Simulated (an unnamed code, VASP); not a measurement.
# One calculation of GaAs, two programs

The input INCAR:

```
ALGO = Normal ; EDIFF = 1E-7
ENCUT = 520 ; GGA = PE
ISIF = 2 ; ISMEAR = -1
LASPH = T ; LCHARG = F
LREAL = F ; LWAVE = F
NBANDS = 16 ; NELM = 60
PREC = Accurate ; SIGMA = 0.05
```

KPOINTS

```
k-points
0
Gamma
  10 5 9
```

File POSCAR:

```
GaAs
1.0
    2.7275285356      0.0000000000      0.0000000000
    0.0000000000      5.3728273363      0.0000000000
    0.0000000000      0.0000000000      2.8774493462
As Ga
1 1
Direct
    0.0000000000      0.0000000000      0.0006130000
    0.0000000000      0.5000000000      0.6493870000
```

Contents of input.yaml:

```yaml
crystal:
  lattice:
    - [2.7275285356, 0.0, 0.0]
    - [0.0, 5.3728273363, 0.0]
    - [0.0, 0.0, 2.8774493462]
  atoms:
    - { symbol: As, position: [0.0, 0.0, 0.000613] }
    - { symbol: Ga, position: [0.0, 0.5, 0.649387] }
hamiltonian:
  xc: pbe
  pseudopotentials: { kind: paw }
kpoints:
  mp_grid: { grid: [10, 5, 9] }
scf:
  occupations: { method: fermi_dirac, width: 0.05 }
output:
  forces: true
  stress: true
  eigenvalues: true
  write_density: true
  write_potential: true
  elf: true
  volumetric_format: npy
```

Change from the starting cell: volume scaled by 1.06.

Alike in both runs: task single point; functional PBE; k mesh 10 × 5 × 9; occupations fermi-dirac, width 0.05 eV; no spin polarisation.

|  | VASP | unnamed code |
| --- | --- | --- |
| version | VASP 6.6.1 | unnamed code |
| potentials or method | VASP PAW PBE potentials, release 64 (As, Ga_d) | unnamed-code PAW |
| plane-wave cutoff (eV) | 520 | 420 |
| valence electrons in the cell | 18 | 28 |

VASP gave:

- gap on the k mesh at the Fermi level (eV): none
- pressure (GPa): -3.1
- largest component of the traceless stress (GPa): 1.43
- rms of the force components (eV/Å): 0.045

Estimate the unnamed code's values.

gap on the k mesh at the Fermi level (eV): none; pressure (GPa): -3.2; largest component of the traceless stress (GPa): 1.46; rms of the force components (eV/Å): 0.046.

Atom by atom the forces differ by 0.001 eV/Å (rms over components). A gap of «none» marks a metal or a gap that the smearing closes. With one functional, cell and mesh, what is left measures potentials, basis and numerics. The two sets of potentials don't hold the same shells in valence.

Time and hardware:

|  | VASP | unnamed code |
| --- | --- | --- |
| wall time | not given | 3.7 s |
| run on | 1 core | 2 threads |
| processor | Intel Xeon 6975P-C (Granite Rapids) | Arm Neoverse V2 |
| launch command | `mpirun -np 1 vasp_std > vasp.out` | `dft run input.yaml --threads 2 --pin off --max-ram 5120MiB --backend cpu --events-out ev --progress --plain --runs-dir out` |

Each run was timed once on a shared host, so it is rough. A time includes anything else that the run computed. The unnamed code was a development build. These times show the scale of the cost.
